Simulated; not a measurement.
# How much do the gradients of Sr3SnO depend on the method?

Cell: an entry of the Crystallography Open Database (COD), taken as it stands.

```
Sr Sn O
1.0
     5.12000    0.00000    0.00000
     0.00000    5.12000    0.00000
     0.00000    0.00000    5.12000
Sr Sn O
3 1 1
Cartesian
  0.0000 2.5600 2.5600
  2.5600 0.0000 2.5600
  2.5600 2.5600 0.0000
  0.0000 0.0000 0.0000
  2.5600 2.5600 2.5600
```

Atom numbers follow the list; atoms alike are taken as one site, whose name carries the number of the first.

First run. Level of theory: DFT, PBE, plane waves and PAW, scalar-relativistic, 420 eV cutoff, Γ-centred 9×9×9 k-points, Fermi–Dirac smearing 0.05 eV.

```json
{"site": "Sr", "atom": "1", "V_zz (10²¹ V/m²)": "-6.82", "η": "0.00"}
```

Second run. The same atoms and settings, except that spin–orbit coupling is included (fully relativistic PAW files).

Task: What does the second run give?

Result: 

```tsv
site	atom	V_zz	η	change of V_zz
Sr	1	-6.81	0.00	+0.01
```

No V_zz moves by more than 0.01. Sites without a gradient aren't listed.

With no gap above 0.1 eV, as in a metal, the gradients can converge slowly in k.

Of two timed runs behind this (inputs of 5 atoms), the shorter took 6.7 s of wall time and the longer 24 s, on 4 threads of Intel Xeon Platinum 8259CL (Skylake/Cascade Lake). The hosts were shared with other jobs. The program was a development build.
